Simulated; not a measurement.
# In2O3 (R-3c): S in place of O, part 2 of 2

Aim: put S in place of O into a supercell of In2O3 (R-3c) with 40 atoms, relax the atoms and find what it costs and how the neighbours respond.

DFT PBE, scalar-relativistic, plane waves, PAW.

## 5. More of the same log: S_O, charge +0, atoms relaxed at the host's cell

The log, continued:

```text
  atom  29  O     -0.00106596    -0.00184630     0.00000000
  atom  30  O     -0.00305427    -0.00212644    -0.00116242
  atom  31  O      0.00030852     0.00053437    -0.00000000
  atom  32  O     -0.00031442    -0.00370829     0.00116242
  atom  33  O      0.00249416     0.00427260     0.00406438
  atom  34  O      0.00031424    -0.00036604     0.00746028
  atom  35  O      0.00157820    -0.00399642    -0.00135188
  atom  36  O      0.00120312    -0.00254955    -0.00055982
  atom  37  O     -0.00280954    -0.00023284     0.00055982
  atom  38  O      0.00245310     0.00429631    -0.00406438
  atom  39  O     -0.00047412     0.00008912    -0.00746028
  atom  40  O     -0.00425010    -0.00063145     0.00135188
  max |Σ_I F_I| component: 1.62e-5 eV/Å
--- Band table (eV) ---
  k-point 0: bands = ["-8.8151", "-8.7146", "-8.5507", "-8.4386", "-8.3804", "-8.3121", "-8.2089", "-8.1044", "-8.0897", "-8.0702", "-8.0476", "-8.0297", "-8.0053", "-7.9497", "-7.9371", "-7.9217", "-7.8896", "-7.8635", "-7.8397", "-7.8235", "-7.7987", "-7.7428", "-7.7107", "-4.6339", "-3.9210", "-3.9033", "-3.8428", "-3.8301", "-3.8172", "-3.8028", "-3.7911", "-3.7775", "-3.7677", "-3.7660", "-3.7450", "-3.7398", "-3.7275", "-3.7225", "-3.7135", "-3.6980", "-3.6946", "-3.6918", "-3.6823", "-3.6769", "-3.6652", "-3.6608", "-3.6558", "-3.6427", "-3.6360", "-3.6299", "-3.6198", "-3.6128", "-3.6010", "-3.5935", "-3.5889", "-3.5776", "-3.5753", "-3.5710", "-3.5627", "-3.5493", "-3.5373", "-3.5274", "-3.5234", "-3.5044", "-3.4930", "-3.4844", "-3.4719", "-3.4669", "-3.4633", "-3.4529", "-3.4394", "-3.4354", "-3.4324", "-3.4068", "-3.4019", "-3.3914", "-3.3808", "-3.3722", "-3.3655", "-3.3518", "-3.3496", "-3.3373", "-3.3344", "-3.3187", "-3.2979", "-3.2816", "-3.2673", "-3.2616", "-3.2532", "-3.2469", "-3.2086", "-3.0785", "-3.0557", "-3.0239", "-3.0143", "-2.9662", "-2.7998", "-2.7736", "-2.6518", "-2.5766", "-2.5300", "-2.4740", "-2.4639", "-1.6486", "3.1353", "3.3907", "3.3994", "3.4732", "3.7754", "4.0474", "4.0604", "4.1093", "4.1124", "4.1707", "4.2673", "4.4330", "4.6832", "4.7586", "4.7981", "4.8781", "4.9607", "5.4038", "5.4252", "5.4704", "5.7785", "5.8486", "5.8937", "5.9417", "5.9847", "6.0257", "6.1580", "6.2459", "6.2669", "6.3125", "6.5353", "6.5495", "6.5854", "6.7435", "6.8294", "6.8510", "6.8551", "6.8686", "6.9309", "7.0062", "7.1506", "7.1897", "7.2133", "7.2260", "7.2629", "7.3039", "7.3261", "7.3591", "7.6121", "7.6974", "7.7239", "7.8297", "7.8804", "7.9304", "8.0293", "8.0788", "8.1041", "8.1557", "8.1696", "8.2018", "8.2339", "8.2539", "8.2911", "8.2933", "8.3275", "8.3523", "8.3764", "8.4178", "8.4658", "8.6394", "8.7692", "8.7913", "11.0615", "13.0972", "13.1561", "13.2153", "13.4739", "13.6244", "13.7873", "13.9040", "13.9328", "14.0061", "14.1622", "14.4470", "14.5427", "14.6112", "14.7371", "15.3993", "15.4619", "15.5915", "15.9573", "16.4542", "16.6875", "16.7429", "16.9156", "17.1165", "17.3449", "17.4381", "17.4658", "17.5103", "17.5970", "17.7102", "17.8155", "17.9242", "17.9737", "18.0516", "18.1098", "18.2458", "18.2917", "18.4369", "18.5079", "18.8682"]
  k-point 1: bands = ["-8.8095", "-8.7144", "-8.5596", "-8.4484", "-8.3656", "-8.3221", "-8.1947", "-8.1203", "-8.0913", "-8.0686", "-8.0297", "-8.0093", "-7.9913", "-7.9819", "-7.9461", "-7.9189", "-7.8989", "-7.8686", "-7.8500", "-7.8225", "-7.7919", "-7.7349", "-7.7057", "-4.6335", "-3.9304", "-3.8878", "-3.8422", "-3.8247", "-3.8119", "-3.8104", "-3.7957", "-3.7859", "-3.7684", "-3.7546", "-3.7446", "-3.7423", "-3.7290", "-3.7218", "-3.7119", "-3.7053", "-3.7017", "-3.6916", "-3.6873", "-3.6763", "-3.6688", "-3.6648", "-3.6613", "-3.6488", "-3.6394", "-3.6242", "-3.6194", "-3.6122", "-3.6023", "-3.5937", "-3.5849", "-3.5790", "-3.5739", "-3.5640", "-3.5538", "-3.5459", "-3.5399", "-3.5327", "-3.5152", "-3.5125", "-3.5040", "-3.4912", "-3.4844", "-3.4761", "-3.4637", "-3.4537", "-3.4474", "-3.4419", "-3.4249", "-3.4111", "-3.4019", "-3.3959", "-3.3822", "-3.3775", "-3.3666", "-3.3584", "-3.3455", "-3.3361", "-3.3203", "-3.3153", "-3.2992", "-3.2835", "-3.2587", "-3.2445", "-3.1939", "-3.1584", "-3.1365", "-3.1158", "-3.0818", "-3.0618", "-3.0434", "-2.9873", "-2.8289", "-2.7854", "-2.6478", "-2.5846", "-2.5170", "-2.4872", "-2.4521", "-1.6510", "3.2190", "3.3824", "3.5394", "3.7019", "3.7379", "3.8164", "3.8632", "4.0042", "4.0570", "4.0740", "4.1211", "4.3242", "4.7683", "4.8396", "5.0550", "5.1002", "5.2609", "5.4300", "5.4865", "5.5210", "5.6175", "5.6879", "5.7390", "5.8602", "5.9230", "6.1120", "6.1338", "6.2759", "6.3567", "6.4309", "6.4519", "6.4655", "6.5052", "6.6333", "6.6955", "6.7370", "6.7943", "6.8421", "6.8677", "6.9304", "7.1317", "7.2602", "7.3145", "7.3884", "7.4348", "7.4828", "7.4930", "7.5753", "7.5925", "7.6941", "7.7661", "7.8545", "7.9161", "7.9446", "7.9781", "8.0229", "8.0613", "8.0900", "8.1046", "8.1254", "8.1650", "8.2079", "8.2589", "8.2736", "8.3043", "8.3358", "8.3824", "8.3949", "8.4386", "8.6352", "8.7182", "8.8089", "11.2550", "12.8316", "12.9419", "13.0125", "13.5834", "13.7743", "13.9259", "14.0144", "14.1932", "14.2398", "14.3388", "14.4129", "14.5250", "14.6760", "14.9063", "15.1727", "15.7414", "15.8678", "15.9285", "16.0619", "16.1782", "16.2852", "16.4898", "16.7131", "16.8499", "17.0446", "17.3076", "17.5016", "17.7258", "17.9091", "18.1221", "18.1513", "18.2636", "18.4075", "18.4738", "18.5453", "18.5752", "18.7208", "18.7480", "18.8589"]
  k-point 2: bands = ["-8.8107", "-8.7122", "-8.5585", "-8.4555", "-8.3512", "-8.3329", "-8.1902", "-8.1246", "-8.0912", "-8.0655", "-8.0233", "-8.0184", "-7.9893", "-7.9785", "-7.9503", "-7.9263", "-7.8994", "-7.8648", "-7.8446", "-7.8297", "-7.7788", "-7.7466", "-7.7016", "-4.6338", "-3.9148", "-3.9052", "-3.8404", "-3.8294", "-3.8245", "-3.7975", "-3.7858", "-3.7802", "-3.7696", "-3.7568", "-3.7512", "-3.7428", "-3.7328", "-3.7255", "-3.7128", "-3.7022", "-3.6977", "-3.6910", "-3.6866", "-3.6774", "-3.6705", "-3.6625", "-3.6566", "-3.6527", "-3.6402", "-3.6342", "-3.6193", "-3.6127", "-3.5997", "-3.5966", "-3.5804", "-3.5775", "-3.5678", "-3.5613", "-3.5558", "-3.5504", "-3.5359", "-3.5258", "-3.5158", "-3.5050", "-3.5004", "-3.4980", "-3.4875", "-3.4810", "-3.4700", "-3.4631", "-3.4511", "-3.4374", "-3.4176", "-3.4059", "-3.4001", "-3.3907", "-3.3888", "-3.3813", "-3.3644", "-3.3541", "-3.3440", "-3.3370", "-3.3299", "-3.3165", "-3.2948", "-3.2756", "-3.2559", "-3.2408", "-3.1894", "-3.1551", "-3.1328", "-3.1189", "-3.1086", "-3.0631", "-3.0373", "-3.0079", "-2.8376", "-2.7319", "-2.6722", "-2.5749", "-2.5247", "-2.4833", "-2.4583", "-1.6504", "3.2159", "3.3757", "3.5405", "3.6981", "3.7799", "3.7823", "3.8616", "3.9762", "4.0338", "4.1106", "4.1789", "4.3543", "4.7534", "4.7998", "5.0097", "5.1012", "5.2931", "5.4001", "5.5024", "5.5209", "5.5998", "5.6897", "5.7245", "5.8483", "5.8814", "6.0930", "6.1650", "6.2928", "6.3373", "6.4297", "6.4451", "6.4716", "6.5494", "6.6926", "6.7217", "6.7288", "6.7891", "6.8012", "6.8927", "6.9573", "7.1871", "7.2241", "7.2983", "7.4164", "7.4641", "7.4798", "7.5026", "7.5767", "7.6246", "7.6295", "7.7464", "7.8928", "7.9243", "7.9373", "7.9458", "7.9950", "8.0016", "8.0811", "8.1028", "8.1476", "8.1729", "8.1833", "8.2666", "8.2880", "8.3026", "8.3325", "8.3662", "8.4056", "8.4530", "8.5597", "8.7956", "8.8181", "11.2497", "12.8450", "12.9026", "13.0480", "13.6283", "13.6994", "13.8712", "14.0414", "14.1620", "14.2201", "14.3276", "14.4277", "14.5073", "14.7421", "15.0736", "15.1105", "15.7200", "15.7482", "15.9075", "16.0370", "16.1888", "16.3767", "16.5113", "16.8003", "16.9826", "17.0559", "17.1838", "17.5214", "17.6447", "17.8363", "17.9732", "18.1220", "18.3493", "18.3760", "18.4370", "18.5154", "18.5948", "18.7524", "18.8003", "18.8830"]
--- Relaxed structure (5 steps of the walk, 5 accepted, 0 SCFs on fresh bases) ---
  F+E_penalty+E_count = -103519.81424080 eV   max|allowed force component| = 1.616e-2 eV/Å
  atoms:
    - { symbol: In, position: [0.6439102896857636, 0.6379425569983119, 0.6419443835134926] }
    - { symbol: In, position: [0.1439593741330644, 0.14022015544691682, 0.6452126155672147] }
    - { symbol: In, position: [0.14216685318397165, 0.6537780769646989, 0.13743458326255603] }
    - { symbol: In, position: [0.6402186152721034, 0.13905222516585236, 0.13020514975168843] }
    - { symbol: In, position: [0.8625654167374438, 0.8462219230353006, 0.8578331468160281] }
    - { symbol: In, position: [0.35478738443278524, 0.35977984455308326, 0.8560406258669354] }
    - { symbol: In, position: [0.3580556164865072, 0.8620574430016879, 0.35608971031423614] }
    - { symbol: In, position: [0.8697948502483115, 0.36094777483414753, 0.35978138472789634] }
    - { symbol: In, position: [0.32593693674576296, 0.3711539047595558, 0.3505269649302804] }
    - { symbol: In, position: [0.8557465507187659, 0.8608023429717558, 0.3581203540069513] }
    - { symbol: In, position: [0.8636754861329008, 0.3624754055757115, 0.8589481519345896] }
    - { symbol: In, position: [0.3603139533055365, 0.8531160777649631, 0.8557970169298061] }
    - { symbol: In, position: [0.14105184806541032, 0.13752459442428844, 0.1363245138670992] }
    - { symbol: In, position: [0.6418796459930485, 0.6391976570282438, 0.14425344928123396] }
    - { symbol: In, position: [0.6494730350697195, 0.12884609524044421, 0.6740630632542368] }
    - { symbol: In, position: [0.14420298307019352, 0.6468839222350367, 0.6396860466944633] }
    - { symbol: S, position: [0.5905525599639703, 0.25, 0.4094474400360296] }
    - { symbol: O, position: [0.10205439517782317, 0.7520795138839049, 0.3961315304679862] }
    - { symbol: O, position: [0.10291745423310744, 0.25000000000000006, 0.8970825457668923] }
    - { symbol: O, position: [0.6038684695320138, 0.7479204861160951, 0.8979456048221767] }
    - { symbol: O, position: [0.24095971842216152, 0.40080088365819455, 0.6028668070364425] }
    - { symbol: O, position: [0.7546413919760466, 0.8920915574833206, 0.6065782926363676] }
    - { symbol: O, position: [0.7532225571301717, 0.39852495794519843, 0.0997769394823031] }
    - { symbol: O, position: [0.25279260976686413, 0.8986735793226668, 0.09859372179710774] }
    - { symbol: O, position: [0.39342170736363224, 0.6079084425166794, 0.2453586080239533] }
    - { symbol: O, position: [0.9002230605176968, 0.10147504205480157, 0.2467774428698281] }
    - { symbol: O, position: [0.901406278202892, 0.6013264206773332, 0.7472073902331355] }
    - { symbol: O, position: [0.3971331929635571, 0.0991991163418054, 0.7590402815778383] }
    - { symbol: O, position: [0.40128641227044065, 0.75, 0.5987135877295592] }
    - { symbol: O, position: [0.9030207270554389, 0.250802627099069, 0.6070826644743785] }
    - { symbol: O, position: [0.8975480487707113, 0.7500000000000001, 0.10245195122928907] }
    - { symbol: O, position: [0.3929173355256212, 0.24919737290093116, 0.09697927294456085] }
    - { symbol: O, position: [0.6040176399135732, 0.39766544973746604, 0.7616878996929726] }
    - { symbol: O, position: [0.10449955297034236, 0.8962553997165894, 0.7506201420733738] }
    - { symbol: O, position: [0.09654351679412132, 0.40561591014668197, 0.2351741870635947] }
    - { symbol: O, position: [0.6018058955660964, 0.8946376208018685, 0.24508913456763215] }
    - { symbol: O, position: [0.7549108654323675, 0.6053623791981314, 0.39819410443390313] }
    - { symbol: O, position: [0.23831210030702715, 0.1023345502625338, 0.3959823600864264] }
    - { symbol: O, position: [0.2493798579266261, 0.6037446002834105, 0.8955004470296576] }
    - { symbol: O, position: [0.7648258129364053, 0.09438408985331814, 0.9034564832058785] }
```

It took 70 s on 8 threads of Arm Neoverse V1, shared host; peak memory 2 GiB.

The steps of the relaxation:

| step | energy from step 1 (eV/cell) | largest force component (eV/Å) |
| --- | --- | --- |
| 1 | 0.0000 | 5.1682 |
| 2 | -1.6752 | 0.6206 |
| 3 | -1.8421 | 0.1806 |
| 4 | -1.8597 | 0.0816 |
| 5 | -1.8638 | 0.0162 |

Step 1 is the start.

The largest move, 0.28 Å, is shared by several atoms, In9 among them.

Result: free energy -103519.814 eV, gap on the mesh 2.24 eV.

Density in a lattice plane of the grid's cell (edges 8.10 and 8.10 Å, at 0.249 of the third edge), which holds S and O.

Values in e/Å³, 12 rows by 12 columns:
```
0.66 6.07 2.38 0.24 0.43 0.31 0.08 0.05 0.08 0.19 0.42 0.33
0.38 2.37 1.17 0.23 0.62 0.46 0.12 0.11 0.12 0.18 0.50 0.42
0.14 0.24 0.24 0.13 0.22 0.22 0.13 0.27 0.28 0.14 0.22 0.26
0.48 0.45 0.64 0.22 0.10 0.08 0.09 0.34 0.49 0.21 1.12 2.93
0.79 0.32 0.47 0.22 0.08 0.04 0.11 0.28 0.27 0.18 1.88 6.20
0.20 0.08 0.12 0.13 0.09 0.11 0.50 1.01 0.60 0.16 0.32 0.64
0.09 0.05 0.12 0.27 0.33 0.27 1.01 0.13 1.10 0.31 0.38 0.36
0.12 0.08 0.12 0.28 0.48 0.26 0.60 1.11 0.83 0.25 0.48 0.52
0.13 0.19 0.18 0.14 0.21 0.18 0.16 0.32 0.26 0.13 0.20 0.24
0.11 0.43 0.51 0.22 1.12 1.89 0.33 0.40 0.50 0.20 0.11 0.10
0.08 0.34 0.44 0.26 2.93 6.20 0.65 0.38 0.54 0.23 0.09 0.04
0.19 0.67 0.38 0.14 0.47 0.79 0.20 0.09 0.13 0.13 0.11 0.08
```
Columns run along the first of these edges and rows up along the second, over one cell in 12 and 12 even steps from the bottom left corner. Atoms in the plane (fractional): S at (0.59, 0.41), O at (0.10, 0.90), O at (0.90, 0.61), O at (0.39, 0.10).

ELF in the same plane.

Ten even steps from ' ' (0.02) to '@' (0.83):
```
##@@@@@@@@++..  ..........          ..........::
##@@++++@@##....::::....          ........::..::
++@@%%%%@@**....::::....            ......::....
::**%%%%**--  ..........  ........      ......  
  ........      ........  ........      ..::::..
--..........      ....    ..........  ::**%%%%##
##....::::......          ....::......++@@%%%%@@
%%::..::::......        ..::::........**@@**==@@
##::..........        ::++####**==..  ==%%@@@@@@
==..                ::**@@@@@@@@@@++....--**##**
..        ..........--%%@@##--++@@%%--..........
        ............::%%@@++  ::@@@@==....::::..
          ............**@@@@**%%@@%%--....::::..
            ..........::**@@@@@@%%++............
    ......      ......  ..--====--..    ........
  ........  ..--**%%##==............      ......
  ....::::....**@@@@@@@@==..::::::......        
  ....::::..::%%@@++++@@##....::::......        
  ........  ..**@@%%%%@@**..............        
==**####==..  ::**%%%%##==..                  ..
```
Columns run along the first of these edges and rows up along the second, over one cell in 24 and 20 even steps from the bottom left corner. Atoms in the plane (fractional): S at (0.59, 0.41), O at (0.10, 0.90), O at (0.90, 0.61), O at (0.39, 0.10).

Both are smooth fields of the valence electrons: close to the nuclei they are not physical.

The highest ELF values outside the cores: 0.89 on the S–In line, 0.8 Å from S; 0.89 beside S, off the lines to its neighbours, 0.9 Å from S; 0.88 in the shell around S, 0.8 Å from S.

## 6. The neighbours

| state | neighbours of the first change (round the atom where it ends) | largest move from the ideal sites (Å) | cell moment (μB) | gap on the mesh (eV) |
| --- | --- | --- | --- | --- |
| ideal sites | 2 In at 2.16, 2 In at 2.29 Å |  | 0.00 |  |
| charge 0 | 2 In at 2.37, 2 In at 2.48 Å | 0.29 | 0.00 | 2.24 |

## 7. Results

This closing draws on all 2 parts.

| quantity | value |
| --- | --- |
| formation energy, neutral | 3.13 eV |
| largest move, neutral | 0.29 Å |

**Reading.** With atoms taken from and given to the elements' standard states, the neutral defect costs 3.13 eV; that is one limit of the chemical potentials, and it holds no correction for gases. In the neutral cell the 4 nearest neighbours move out by 0.21 Å on average. A cell of 40 atoms is small: the defect feels its images, and no test of size was made.
